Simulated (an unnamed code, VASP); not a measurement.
**Two plane-wave programs on CuO (Tenorite)**

```xyz
4
Lattice="2.3418 -1.7113 0.0000 2.3418 1.7113 0.0000 -0.8500 0.0000 5.0579" Properties=species:S:1:pos:R:3 pbc="T T T"
Cu    0.7459   -0.8557    2.5289
Cu    1.1709    0.8557    0.0000
O     1.7043    0.2793    3.7934
O     2.1293   -0.2793    1.2645
```

Alike in both runs: functional PBE; k mesh 10 × 10 × 5; occupations gaussian, width 0.02 eV; no spin polarisation.

|  | VASP | unnamed code |
| --- | --- | --- |
| version | VASP 6.6.1 | unnamed code |
| potentials or method | VASP PAW PBE potentials, release 64 (Cu, O) | unnamed-code PAW |
| plane-wave cutoff (eV) | 520 | 420 |
| valence electrons in the cell | 34 | 50 |
| task | optical spectrum | single point |

VASP gave:

```
gap on the k mesh at the Fermi level (eV)       : none
pressure (GPa)                                  : 6.3
largest component of the traceless stress (GPa) : 1.35
rms of the force components (eV/Å)              : 0.089
```

Question: Estimate the unnamed code's values.

Answer: gap on the k mesh at the Fermi level (eV): none; pressure (GPa): 5.7; largest component of the traceless stress (GPa): 1.29; rms of the force components (eV/Å): 0.107.

Atom by atom the forces differ by 0.018 eV/Å (rms over components). A gap of «none» marks a metal or a gap that the smearing closes. The two sets of potentials don't hold the same shells in valence.

Caveats: the run has no spin polarisation; semilocal functionals often make such compounds metallic where correlation or magnetic order opens a gap, which also shifts bond lengths; spectra need much finer meshes, so this one isn't converged (VASP); independent-particle spectra lack excitons (VASP); the intraband (Drude) part of a metal's response may be missing (VASP); the pressure holds a Pulay correction of +0.7 GPa for the finite cutoff (unnamed code). With open d or f shells a metallic result of PBE can be an artefact of self-interaction; +U or a hybrid may open a gap.

How long it took:

- unnamed code: 8.4 s of wall time on 2 threads of an Intel Xeon at 2.5 GHz (Skylake/Cascade Lake), started by `dft run input.yaml --threads 2 --pin off --max-ram 5632MiB --backend cpu --events-out ev --progress --plain --runs-dir out`.

Each run was timed once on a shared host, so it is rough. A run may also have computed things that aren't shown. The unnamed code was a development build. These times show the scale of the cost.
